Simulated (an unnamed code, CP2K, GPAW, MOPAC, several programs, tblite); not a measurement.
# What each method gives for RbSb₂ (C2/m)

RbSb₂ (C2/m) from a database structure, relaxed with r2SCAN in the unnamed code, was computed with several methods. It is monoclinic, C2/m (No. 12); a = 14.071 Å, b = 4.202 Å, c = 8.714 Å, β = 105.2° in the conventional setting, 41.43 Å³ an atom. Around Rb lie 9 Sb at 3.83–4.40 Å; around Sb lie 2 Sb at 2.84 Å and 5 Rb at 3.83–3.90 Å; around Sb lie 3 Sb at 2.84–2.86 Å and 4 Rb at 3.94–4.40 Å. No spin polarisation and no zero-point or thermal motion.

```cif
data_structure
_symmetry_space_group_name_H-M 'C2/m'
_symmetry_Int_Tables_number 12
_cell_length_a 14.0707
_cell_length_b 4.2016
_cell_length_c 8.7136
_cell_angle_alpha 90.000
_cell_angle_beta 105.173
_cell_angle_gamma 90.000
_cell_volume 497.18
loop_
_atom_site_label
_atom_site_type_symbol
_atom_site_symmetry_multiplicity
_atom_site_Wyckoff_symbol
_atom_site_fract_x
_atom_site_fract_y
_atom_site_fract_z
_atom_site_occupancy
Rb1 Rb 4 i 0.83668 0.00000 0.30246 1
Sb1 Sb 4 i 0.56614 0.00000 0.31169 1
Sb2 Sb 4 i 0.90443 0.00000 0.89087 1
```

Gaps and times are for a single point on this cell; volume and bulk modulus come from each method's own relaxation or energy curve at fixed shape, which is too stiff where a cell has free coordinates or axes. Times are rough, from shared hosts (Arm Neoverse V1), and each method has its own mesh and cell size. A dagger marks a closed or tiny gap in a crystal that DFT finds insulating: a failure of the method or a wrong SCF state. A double dagger marks a value from a curve with shape and coordinates held. GFN1-xTB (tblite) and PM7 (MOPAC): levels, charges or heat of formation failed a check of plausibility, so no values are given. PM6 (MOPAC), PM7 (MOPAC), GFN1-xTB (tblite) treat a cluster of cells at its zone centre, which samples few k points: where these miss a band edge, the gap comes out too large for that reason alone. Gaps from k meshes are read at a limited set of points (mesh, symmetry points, PBE's band edges), so each method's own least gap may be somewhat smaller. xTB and the PM methods were fitted mostly to molecules, and can miss a solid's gap by electronvolts. Minimal bases can be far off for gaps. GLLB-SC's gap includes the derivative discontinuity. d marks a direct gap, i an indirect one (no mark: not told apart), a dash a value that wasn't computed or didn't pass its checks.

```csv
method,kind,gap (eV),own volume (Å³/atom),bulk modulus (GPa),atoms computed,processor time
GFN1-xTB (tblite),tight binding,–,–,–,24,–
PM6 (MOPAC),semi-empirical,3.67,–,–,24,–
"light PBE (260 eV, its own mesh)",light plane-wave,0.27 i,–,–,6,3.5 s
PM7 (MOPAC),semi-empirical,–,–,–,24,–
PBE/SZV (CP2K),small basis,0.02†,45.01‡,25‡,6,–
PBE,semilocal,0.30 i,42.53,24‡,6,40 s
PBE/DZVP (CP2K),small basis,0.28 i,43.32‡,24‡,6,–
r2SCAN,semilocal,0.60 i,41.43,27‡,6,90 s
GLLB-SC (GPAW),model potential,1.01,–,–,6,–
```

Against r2SCAN (0.60 eV) and with closed or daggered gaps left aside, the nearest gap at the points sampled is that of PBE (-0.30 eV) and the farthest that of PM6 (MOPAC) (+3.07 eV). r2SCAN is only a yardstick of convenience: semilocal gaps usually lie below measured ones, which GLLB-SC and hybrids aim to mend.

Volumes against r2SCAN's: PBE +2.7 %.

Runs without a result: GFN2-xTB (tblite) (single point).

No spin-orbit coupling is included; it can move band edges with weight on the heavy atoms by tenths of an eV.
